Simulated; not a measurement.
# SiC: bands on a dense mesh

Aim: solve SiC self-consistently, get levels and band slopes on a dense mesh, and map the Fermi surface or, if there is a gap, the valleys at its edges.

Method: DFT PBE, spin-orbit coupling, plane waves, PAW; levels and slopes on a dense k mesh at the converged density.

### Step 1. The starting structure

It takes space group F-43m (No. 216, cubic). The conventional cell has a = 4.358 Å, b = 4.358 Å, c = 4.358 Å, α = 90.00°, β = 90.00°, γ = 90.00°. Around Si (site symmetry -43m) lie 4 C at 1.89 Å. C (site symmetry -43m) is surrounded by 4 Si at 1.89 Å.

As a file:

```
Si C
1.0
     0.00000    2.17900    2.17900
     2.17900    0.00000    2.17900
     2.17900    2.17900    0.00000
Si C
1 1
Cartesian
  0.0000 0.0000 0.0000
  3.2685 3.2685 3.2685
```

The structure comes from the Crystallography Open Database and is not relaxed.

### Step 2. Self-consistency and the dense mesh

File input.yaml:

```yaml
crystal:
  lattice:
    - [0.0, 2.179, 2.179]
    - [2.179, 0.0, 2.179]
    - [2.179, 2.179, 0.0]
  atoms:
    - { symbol: Si, position: [0.0, 0.0, 0.0] }
    - { symbol: C, position: [0.75, 0.75, 0.75] }
basis:
  ecutwfc: 420
kpoints:
  mp_grid: { grid: [16, 16, 16] }
hamiltonian:
  xc: pbe
scf:
  occupations: { method: gaussian, width: 0.05 }
output:
  forces: true
  eigenvalues: true
  eigenstates:
    nscf_kmesh: { grid: [28, 28, 28] }
    top_band: c12
    de_dk: true
    localisation: true
  stress: true
checkpoint:
  write: ck
  compress: false
  write_wavefunctions: false
  write_every: 100000
magnetization:
  noncollinear: true
  spin_orbit: true
```

The run is started by

```console
> dft run input.yaml --threads 1 --pin off --max-ram 3072MiB --backend cpu --events-out ev --progress --plain --runs-dir out
```

Q: Predict the outcome of this session. Wanted: gap; valence top; conduction bottom.

The runs gave:

| quantity | value |
| --- | --- |
| gap | 1.35 eV, indirect |
| valence top | one maximum at Γ, four bands meeting there, with masses along x of 0.42 and 0.59 mₑ |
| conduction bottom | three equivalent minima at X, principal masses 0.23, 0.23 and 0.67 mₑ |

What this shows: The gap is indirect, 1.35 eV at this level of theory. A measured gap of SiC is 2.39 eV (quoted in “Silicon carbide diodes for neutron detection”, 2020, arxiv:2009.14696); the calculated 1.35 eV misses it by -1.04 eV. 2 values of this kind are on record in papers (2.39 to 2.4 eV); this one was drawn at random among those near their median. The geometry is not relaxed, and temperature is missing.

These are semilocal Kohn-Sham gaps, which aren't the measured quantity. Such gaps usually fall short of the measured ones.

**Sources of the measured values.**

From “Silicon carbide diodes for neutron detection”, 2020, arxiv:2009.14696, for a bulk crystal of SiC: band gap 2.39 eV.

The run behind this (2 atoms in its input) took 74 s of wall time on one thread of Intel Xeon Platinum 8259CL (Skylake/Cascade Lake), with a peak memory of 0.52 GiB. The host was shared with other jobs. The program was a development build.
